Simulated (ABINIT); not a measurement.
# TePb (Fm-3m) in ABINIT: notebook

The runs below take TePb through equation of state, band structure, with RPBE, r2SCAN, LDA-PZ, PBEsol.

Everything below comes from runs of ABINIT 10.8.3 (patched build). Logs are shortened: lines on timing, memory, paths and dates and some standing lists are left out, and cuts for length are marked. The log counts tension as positive stress, the text compression.

**Measured values to compare with.**

A printed reference work, monograph reports, for a bulk crystal of TePb at 4.2 K: band gap 0.19 eV (direct).

The results are compared with them further down.

## Step 1: The structure

The structure is cubic, space group Fm-3m (No. 225). Conventional cell: a = 6.462 Å, b = 6.462 Å, c = 6.462 Å, α = 90.00°, β = 90.00°, γ = 90.00°. Pb (site symmetry m-3m) has 6 Te at 3.23 Å as nearest neighbours. Around Te (site symmetry m-3m) lie 6 Pb at 3.23 Å.

## Step 2: Equation of state, RPBE

run.abi

```
# Datasets: one volume each
ndtset 7
getwfk -1
scalecart1 3*0.9795861087
scalecart2 3*0.9864848297
scalecart3 3*0.9932883884
scalecart4 3*1.0000000000
scalecart5 3*1.0066227096
scalecart6 3*1.0131594038
scalecart7 3*1.0196128224

# Pseudopotentials
pp_dirpath "./"
pseudos "Pb.GGA_PBE-JTH_sp.xml, Te.GGA_PBE-JTH.xml"

# Structure
acell 3*1.0
rprim
     0.0000000000     6.1057051087     6.1057051087
     6.1057051087     0.0000000000     6.1057051087
     6.1057051087     6.1057051087     0.0000000000
ntypat 2
znucl 82 52
natom 2
typat 1 2
xred
     0.0000000000     0.0000000000     0.0000000000
     0.5000000000     0.5000000000     0.5000000000

# Plane-wave basis
ecut 15.0
pawecutdg 30.0

# k points
kptopt 1
ngkpt 7 7 7
nshiftk 1
shiftk 0.0 0.0 0.0

# Exchange and correlation
ixc 15

# Bands and occupations
nband 9
occopt 3
tsmear 0.05 eV

# SCF cycle
nstep 100
tolvrs 1.0e-9

# Output
iomode 3
prtwf 1
prtden 0
prteig 0
prtebands 0
enunit 2
```

Potentials or basis: JTH PAW PBE v2.0 sp.

Started as:

```
abinit run.abi > log 2>&1
```

run.abo:

```text
.Version 10.8.3 of ABINIT
 DATASET    1 : space group Fm -3 m (#225); Bravais cF (face-center cubic)
================================================================================
 Values of the parameters that define the memory need for DATASET  1.
     intxc =       0    ionmov =       0      iscf =      17    lmnmax =      13
     lnmax =       5     mgfft =      30  mpssoang =       3    mqgrid =    3001
     natom =       2  nloc_mem =       2    nspden =       1   nspinor =       1
    nsppol =       1      nsym =      48    n1xccc =       1    ntypat =       2
    occopt =       3   xclevel =       2
       mpw =        1209          nfft =       27000          nkpt =          20
 PAW method is used; the additional fine FFT grid is defined by:
   mgfftf=        45    nfftf =     91125
================================================================================
================================================================================
[... 71 lines left out ...]
 DATASET    7 : space group Fm -3 m (#225); Bravais cF (face-center cubic)
================================================================================
 Values of the parameters that define the memory need for DATASET  7.
     intxc =       0    ionmov =       0      iscf =      17    lmnmax =      13
     lnmax =       5     mgfft =      32  mpssoang =       3    mqgrid =    3001
     natom =       2  nloc_mem =       2    nspden =       1   nspinor =       1
    nsppol =       1      nsym =      48    n1xccc =       1    ntypat =       2
    occopt =       3   xclevel =       2
       mpw =        1356          nfft =       32768          nkpt =          20
 PAW method is used; the additional fine FFT grid is defined by:
   mgfftf=        45    nfftf =     91125
================================================================================
================================================================================

--------------------------------------------------------------------------------
------------- Echo of variables that govern the present computation ------------
--------------------------------------------------------------------------------
 -outvars: echo values of preprocessed input variables --------
            acell      1.0000000000E+00  1.0000000000E+00  1.0000000000E+00 Bohr
              amu      2.07200000E+02  1.27600000E+02
             ecut      1.50000000E+01 Hartree
           enunit           2
           getwfk          -1
              ixc          15
           jdtset        1    2    3    4    5    6    7
         kptrlatt        7    0    0      0    7    0      0    0    7
          kptrlen1     5.92095119E+01
          kptrlen2     5.96264940E+01
          kptrlen3     6.00377242E+01
          kptrlen4     6.04433968E+01
          kptrlen5     6.08436959E+01
          kptrlen6     6.12387959E+01
          kptrlen7     6.16288624E+01
            natom           2
            nband           9
           ndtset           7
[... 74 lines left out ...]
            znucl       82.00000   52.00000

================================================================================

 chkinp: Checking input parameters for consistency, jdtset=   1.

 chkinp: Checking input parameters for consistency, jdtset=   2.
[... 40 lines left out ...]
 getcut: wavevector=  0.0000  0.0000  0.0000  ngfft=  45  45  45
         ecut(hartree)=     30.000   => boxcut(ratio)=   2.10976

--- Pseudopotential description ------------------------------------------------
- pspini: atom type   1  psp file is ./Pb.GGA_PBE-JTH_sp.xml
 Pseudopotential format is: paw10
 basis_size (lnmax)=  5 (lmn_size= 13), orbitals=   0   0   1   1   2
 Spheres core radius: rc_sph= 2.91365156
 Shapefunction is SIN type: shapef(r)=[sin(pi*r/rshp)/(pi*r/rshp)]**2
 Radius for shape functions =  2.21205640
 Compensation charge density is not taken into account in XC energy/potential

- pspini: atom type   2  psp file is ./Te.GGA_PBE-JTH.xml
 Pseudopotential format is: paw10
 basis_size (lnmax)=  4 (lmn_size=  8), orbitals=   0   0   1   1
 Spheres core radius: rc_sph= 2.31107438
 Shapefunction is SIN type: shapef(r)=[sin(pi*r/rshp)/(pi*r/rshp)]**2
 Radius for shape functions =  2.10488624
 Compensation charge density is not taken into account in XC energy/potential

   1.51012653E+03                                ecore*ucvol(ha*bohr**3)
--------------------------------------------------------------------------------

[... 1288 lines left out ...]
-Cartesian components of stress tensor (GPa)         [Pressure=  1.0370E+00 GPa]
- sigma(1 1)= -1.03703517E+00  sigma(3 2)=  0.00000000E+00
- sigma(2 2)= -1.03703517E+00  sigma(3 1)=  0.00000000E+00
- sigma(3 3)= -1.03703517E+00  sigma(2 1)=  0.00000000E+00

== END DATASET(S) ==============================================================
================================================================================

 -outvars: echo values of variables after computation  --------
            acell      1.0000000000E+00  1.0000000000E+00  1.0000000000E+00 Bohr
           etotal1    -1.1967740919E+01
           etotal2    -1.1969781550E+01
           etotal3    -1.1971430671E+01
           etotal4    -1.1972728436E+01
           etotal5    -1.1973710914E+01
           etotal6    -1.1974409439E+01
           etotal7    -1.1974851953E+01
            fcart1    -0.0000000000E+00 -0.0000000000E+00 -0.0000000000E+00
                      -0.0000000000E+00 -0.0000000000E+00 -0.0000000000E+00
            fcart2    -0.0000000000E+00 -0.0000000000E+00 -0.0000000000E+00
                      -0.0000000000E+00 -0.0000000000E+00 -0.0000000000E+00
            fcart3    -0.0000000000E+00 -0.0000000000E+00 -0.0000000000E+00
                      -0.0000000000E+00 -0.0000000000E+00 -0.0000000000E+00
            fcart4    -0.0000000000E+00 -0.0000000000E+00 -0.0000000000E+00
                      -0.0000000000E+00 -0.0000000000E+00 -0.0000000000E+00
            fcart5    -0.0000000000E+00 -0.0000000000E+00 -0.0000000000E+00
                      -0.0000000000E+00 -0.0000000000E+00 -0.0000000000E+00
[... 38 lines left out ...]
                       0.0000000000E+00  0.0000000000E+00  0.0000000000E+00
           xangst1     0.0000000000E+00  0.0000000000E+00  0.0000000000E+00
                       3.1650427151E+00  3.1650427151E+00  3.1650427151E+00
           xangst2     0.0000000000E+00  0.0000000000E+00  0.0000000000E+00
                       3.1873324826E+00  3.1873324826E+00  3.1873324826E+00
           xangst3     0.0000000000E+00  0.0000000000E+00  0.0000000000E+00
                       3.2093147808E+00  3.2093147808E+00  3.2093147808E+00
           xangst4     0.0000000000E+00  0.0000000000E+00  0.0000000000E+00
                       3.2309999978E+00  3.2309999978E+00  3.2309999978E+00
           xangst5     0.0000000000E+00  0.0000000000E+00  0.0000000000E+00
                       3.2523979725E+00  3.2523979725E+00  3.2523979725E+00
           xangst6     0.0000000000E+00  0.0000000000E+00  0.0000000000E+00
                       3.2735180315E+00  3.2735180315E+00  3.2735180315E+00
           xangst7     0.0000000000E+00  0.0000000000E+00  0.0000000000E+00
                       3.2943690270E+00  3.2943690270E+00  3.2943690270E+00
             xred      0.0000000000E+00  0.0000000000E+00  0.0000000000E+00
                       5.0000000000E-01  5.0000000000E-01  5.0000000000E-01
 Calculation completed.
```

It took 52 s on 1 thread of Arm Neoverse V1, shared host; peak memory 0.14 GiB.

What came out:

- Equilibrium volume: 36.78 Å³/atom (rough: see the caveat)
- Bulk modulus: 35 GPa (rough)

Energy against volume, from the lowest point:
| volume (Å³/atom) | energy (meV/atom) |
| --- | --- |
| 31.706 | 96.75 |
| 32.380 | 68.99 |
| 33.055 | 46.55 |
| 33.730 | 28.89 |
| 34.404 | 15.52 |
| 35.079 | 6.02 |
| 35.753 | 0.00 |

Caveat: pressures at fixed basis lie under the slope of the energies; this odd mesh misses L, where the gap lies, so gap, dielectric constants and Born charges aren't listed; the minimum lies near or beyond the end of the volumes run; the PAW data sets were made with another functional, which shifts forces and pressure a little; this set keeps more shells in the core, which shifts pressures and gaps. The run has no spin-orbit coupling, so splittings on Pb, Te are missing.

(Part 1 of 2 ends here.)
